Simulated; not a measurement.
**Two runs on TiO**

The cell is COD entry 1536851, as deposited and not checked against the literature; nothing was relaxed. The listed cell was then made from it by scaling, straining or moving an atom.

First run: DFT, PBE, all-electron LAPW, scalar-relativistic.

Command: `dft run input.yaml --threads 1 --pin off --max-ram 2048MiB --backend cpu --events-out ev --progress --plain --runs-dir out` The run took 47 s on 1 thread of Arm Neoverse N1 (shared host).

```yaml
crystal:
  lattice:
    - [0.0, 2.1030543322, 2.1030543322]
    - [2.1030543322, 0.0, 2.1030543322]
    - [2.1030543322, 2.1030543322, 0.0]
  atoms:
    - { symbol: Ti, position: [0.0, 0.0, 0.0] }
    - { symbol: O, position: [0.5, 0.5, 0.5] }
kpoints:
  mp_grid: { grid: [16, 16, 16] }
scf:
  occupations: { method: fermi_dirac, width: 0.08 }
hamiltonian:
  xc: pbe
  pseudopotentials: { kind: all_electron, lapw: { basis_error: 0.0005 } }
output:
  forces: true
  stress: true
  eigenvalues: true
```

Result: converged; pressure 13.37 GPa; no gap on the k mesh; 8 SCF iterations.

The input is then changed:

```diff
@@ -10,8 +10,9 @@
   mp_grid: { grid: [16, 16, 16] }
 scf:
-  occupations: { method: fermi_dirac, width: 0.08 }
+  occupations: { method: cold, width: 0.1 }
 hamiltonian:
-  xc: pbe
+  xc: r2scan
   pseudopotentials: { kind: all_electron, lapw: { basis_error: 0.0005 } }
+  hubbard: { sites: [{ species: Ti, l: d, u_eff: 8.0 }], double_counting: fll }
 output:
   forces: true
```

Task: Predict the outcome of the changed run.

Result: It converged; pressure 24.0 GPa; no gap on the k mesh; 8 SCF iterations.
